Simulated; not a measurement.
**Orbital-resolved density of states of LiC**

```xyz
4
Lattice="-1.8260 2.4156 2.7172 1.8260 -2.4156 2.7172 1.8260 2.4156 -2.7172" Properties=species:S:1:pos:R:3 pbc="T T T"
Li    0.0000    2.4156    1.2825
Li    1.8260    0.0000    1.4347
C     0.0000    0.6131    0.0000
C     0.0000    4.2181    0.0000
```

Atoms are numbered in the order listed.

The cell comes from COD entry 1521871, which wasn't checked; take it as a given geometry.

The calculation used DFT, PBE, all-electron LAPW, scalar-relativistic.

Numerical set-up: a Γ-centred 12×12×12 k mesh, Fermi–Dirac smearing of 0.05 eV, basis error target 1 meV/atom, no spin polarisation.

States per eV for one atom of each kind, in 0.4 eV bins named by their centres, from the valence-band top, projected on a minimal set of Löwdin-orthogonalised atomic shells; orbitals are real harmonics on the Cartesian axes, equal curves share a column, and empty bins are left out, as is all above 6.4 eV, near the top of the computed bands.

C3 2p:

```
# E all pz px py
-12.1 0.60 0.00 0.00 0.59
-4.1 0.01 0.00 0.00 0.01
-3.7 0.37 0.04 0.00 0.33
-3.3 0.46 0.03 0.02 0.40
-2.9 0.31 0.02 0.04 0.25
-2.5 0.47 0.09 0.26 0.11
-2.1 0.92 0.33 0.49 0.10
-1.7 0.91 0.51 0.31 0.09
-1.3 1.37 0.81 0.48 0.08
-0.9 1.02 0.30 0.57 0.14
-0.5 1.32 0.27 0.22 0.83
-0.1 0.52 0.01 0.03 0.48
3.5 0.02 0.01 0.00 0.00
3.9 0.35 0.13 0.21 0.01
4.3 0.51 0.21 0.29 0.01
4.7 0.32 0.14 0.17 0.01
5.1 0.32 0.17 0.14 0.01
5.5 0.46 0.30 0.15 0.01
5.9 0.58 0.40 0.17 0.01
```

Li1 2s:

```
# E all
-12.1 0.15
-3.7 0.09
-3.3 0.09
-2.9 0.04
-2.5 0.04
-2.1 0.08
-1.7 0.05
-1.3 0.03
-0.9 0.03
-0.5 0.13
-0.1 0.05
3.9 0.01
4.3 0.02
4.7 0.02
5.1 0.03
5.5 0.06
5.9 0.07
```

C3 2s:

```
# E all
-12.1 1.73
-4.1 0.01
-3.7 0.29
-3.3 0.37
-2.9 0.24
-2.5 0.11
-2.1 0.04
-1.7 0.04
-1.3 0.04
-0.9 0.04
-0.5 0.22
-0.1 0.14
3.9 0.01
4.3 0.01
4.7 0.01
5.1 0.01
5.5 0.02
5.9 0.02
```

The run behind this (4 atoms in its input) took 2.6 min (wall time) on one thread of Arm Neoverse V2, with a peak memory of 1.9 GiB. Command: `dft run input.yaml --threads 1 --pin off --max-ram 4096MiB --backend cpu --events-out ev --progress --plain --runs-dir out`. The host was shared with other jobs. The program was a development build.
